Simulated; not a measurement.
## CaNiGeH: reading a single point

```yaml
crystal:
  lattice:
    - [4.04544, 0.00000, 0.00000]
    - [0.00000, 4.04544, 0.00000]
    - [0.00000, 0.00000, 7.84579]
  atoms:
    - { symbol: Ca, position: [0.25000, 0.25000, 0.15070] }
    - { symbol: Ca, position: [0.75000, 0.75000, 0.84930] }
    - { symbol: Ni, position: [0.75000, 0.25000, 0.50000] }
    - { symbol: Ni, position: [0.25000, 0.75000, 0.50000] }
    - { symbol: Ge, position: [0.25000, 0.25000, 0.66050] }
    - { symbol: Ge, position: [0.75000, 0.75000, 0.33950] }
    - { symbol: H, position: [0.75000, 0.25000, 0.00000] }
    - { symbol: H, position: [0.25000, 0.75000, 0.00000] }
```

Single point with PBE, no spin polarisation. Cutoff 420 eV, PAW datasets, 8×8×5 Γ-centred k mesh, fermi-dirac filling (width 0.1 eV).

**Contacts.** Ca–H at 2.34 Å: least valence density 0.16 e/Å³ and ELF 0.10 there. Ni–Ge at 2.38 Å: least valence density 0.43 e/Å³ and ELF 0.40 there. Both are smooth PAW fields, read partly inside the augmentation spheres.
**Forces.** The largest is on Ge5 (and as large on other atoms): 0.29 eV/Å, components (0.00, 0.00, -0.29). It makes 58° with the line to a nearest neighbour, Ni3 at 2.38 Å.
**Electronic structure.** It is a metal, with about 3.5 states/eV a cell as the mean within 0.25 eV of the Fermi level, mostly Ni d (49 %) and Ge p (37 %).
**Stress.** The pressure is -2.7 GPa (compression positive), so with the atoms held at these fractions the cell would first shrink.
**Charges.** Bader charges in e: Ca +1.41, Ni -0.27, Ge -0.41, H -0.73. In the mean Ca gives up most and H takes most.
**Formation energy.** -0.52 eV an atom against the elements' usual phases (free molecules for gases, crystals otherwise, with no correction for O₂ or N₂), so it is bound against them; other compounds may still compete. Relaxing would lower it.

Origin: a database entry at a rescaled volume. Caveats: no spin polarisation, so a magnetic state may lie lower.

Time and hardware: the run behind this (8 atoms in its input) took 47 s of wall time on one thread (processor not recorded). The program was a development build.
